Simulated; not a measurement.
Bulk crystal (K₂NiF₄) after relaxation:

```yaml
crystal:
  lattice:
    - [-2.04391, 2.04391, 6.61057]
    - [2.04391, -2.04391, 6.61057]
    - [2.04391, 2.04391, -6.61057]
  atoms:
    - { symbol: K, position: [0.35516, 0.35516, 0.00000] }
    - { symbol: K, position: [0.64484, 0.64484, 0.00000] }
    - { symbol: Ni, position: [0.00000, 0.00000, 0.00000] }
    - { symbol: F, position: [0.50000, 0.00000, 0.50000] }
    - { symbol: F, position: [0.00000, 0.50000, 0.50000] }
    - { symbol: F, position: [0.15320, 0.15320, 0.00000] }
    - { symbol: F, position: [0.84680, 0.84680, 0.00000] }
```

Miller indices refer to the conventional cell of I4/mmm (No. 139), a = 4.088 Å, b = 4.088 Å, c = 13.221 Å, α = 90.00°, β = 90.00°, γ = 90.00°. The bulk's gap is 0.90 eV.

The (001) slab of 4 planes, 6.6 Å thick with 15 Å of vacuum as cut; outer planes NiF2 (top) and NiF2 (bottom).

Level of theory: DFT PBE, scalar-relativistic, plane waves, PAW. Settings: cutoff 420 eV, Γ-centred mesh 7×7×1 on the computed 10-atom cell, Gaussian smearing of 0.05 eV; collinear spin from starting moments 1.84 0 0 0 0 0 0 1.84 0 0 μB. The cell repeats along c with a dipole correction in the vacuum.

The slab isn't stoichiometric (KNiF3), so its surface energy depends on the chemical potentials and isn't given.

With the atoms at the bulk's places:

```
Gap of the slab on the mesh                                  : 0.76 eV
Sequence of site moments over 0.05 μB in size, bottom to top : Ni 1.65, F 0.07, F 0.07, F 0.09, F 0.09, Ni 1.65, F 0.07, F 0.07 μB
```

Question: What changes when all atoms relax within this surface cell and its symmetry?

Answer: The energy falls by 0.059 J/m² a face, and the largest move is 0.13 Å.

```yaml
Gap_of_the_slab_on_the_mesh: 0.83 eV
Sequence_of_site_moments_over_0.05_μB_in_size_bottom_to_top: Ni 1.63, F 0.08, F 0.08, F 0.08, F 0.08, Ni 1.63, F 0.08, F 0.08 μB
```

| plane (bottom to top) | atoms | spacing to next, bulk (Å) | relaxed (Å) | change (%) | rumpling (Å) |
| --- | --- | --- | --- | --- | --- |
| 1 | NiF2 | 1.970 | 1.914 | -2.8 | 0.134 |
| 2 | KF | 2.670 | 2.700 | +1.1 | 0.261 |
| 3 | KF | 1.970 | 1.914 | -2.8 | 0.261 |
| 4 | NiF2 |  |  |  | 0.134 |

An odd mesh misses points on the zone edge, so a gap read on it can be too wide. Moments started parallel, and an antiferromagnetic order may lie lower. Semilocal functionals without U can misjudge the magnetic state of such a slab.

Timing: 7 of the runs behind this took 3.8 s to 12 min of wall time each (median 2 min), on one thread (processor not recorded). Among them: PBE single point (2 runs, 7 to 10 atoms), 2 to 2.4 min each; PBE relaxation (10 atoms), 5 min; PBE cell relaxation (7 atoms), 12 min. Each time covers all that its run computed. The program was a development build.
